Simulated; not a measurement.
Runs of the program on CsBr. The structure is cubic, space group Pm-3m (No. 221). The conventional cell has a = 4.326 Å, b = 4.326 Å, c = 4.326 Å, α = 90.00°, β = 90.00°, γ = 90.00°. Cs (site symmetry m-3m) is surrounded by 8 Br at 3.75 Å. Around Br (site symmetry m-3m) lie 8 Cs at 3.75 Å. The cell comes from a database or a generator and needn't be the stable form of this composition.

| task | potentials or basis | spin | cell | k mesh | cutoff (eV) | gap on the mesh (eV) | pressure (GPa) |
| --- | --- | --- | --- | --- | --- | --- | --- |
| band structure | all-electron LAPW, relativistic spinors | SOC, no magnetisation | as given | 4 × 4 × 4 | 101 | 4.06 | -0.8 |
| relaxation of cell and atoms | all-electron LAPW, scalar-relativistic | off | relaxed | 6 × 6 × 6 | - | 4.45 | 0.0 |
| relaxation of cell and atoms | all-electron LAPW, scalar-relativistic | off | relaxed to 30 GPa | 6 × 6 × 6 | - | 2.87 | 30.0 |
| relaxation of cell and atoms | all-electron LAPW, scalar-relativistic | off | relaxed to 20 GPa | 6 × 6 × 6 | - | (b) | 20.0 |
| relaxation of cell and atoms | all-electron LAPW, scalar-relativistic | off | relaxed to 10 GPa | 6 × 6 × 6 | - | 3.98 | 10.0 |
| band structure | all-electron LAPW, scalar-relativistic | off | as given | 4 × 4 × 4 | 100 | (a) | -0.8 |
| relaxation of cell and atoms | all-electron LAPW, scalar-relativistic | off | relaxed to 5 GPa | 6 × 6 × 6 | - | 4.34 | 5.0 |

Alike in all rows: level PBEsol; smearing fermi-dirac 0.05 eV; basis error allowed 0.001 eV/atom.

Fill in the values left out.

(a) 4.23; (b) 3.38.

Caveats: spin-orbit coupling is left out, which moves the levels of the heavy elements (some runs).

A k mesh can miss the band edges, and rows without SOC leave out spin-orbit coupling on Br, Cs.

Wall-clock times with 2 atoms in the input: PBEsol band structure, 2.1 s on one thread of AMD EPYC 9R45 (Zen 5); PBEsol band structure with spin-orbit coupling, 15 s on one thread of AMD EPYC 9R45 (Zen 5); PBEsol cell relaxation (5 runs), 18 to 26 s each on one thread of Arm Neoverse V1. Launch command: `dft run input.yaml --threads 1 --pin off --max-ram 3072MiB --backend cpu --events-out ev --progress --plain --runs-dir out`. The times give a sense of scale, and aren't a controlled comparison. The hosts were shared, so the times are rough. The program was a development build.
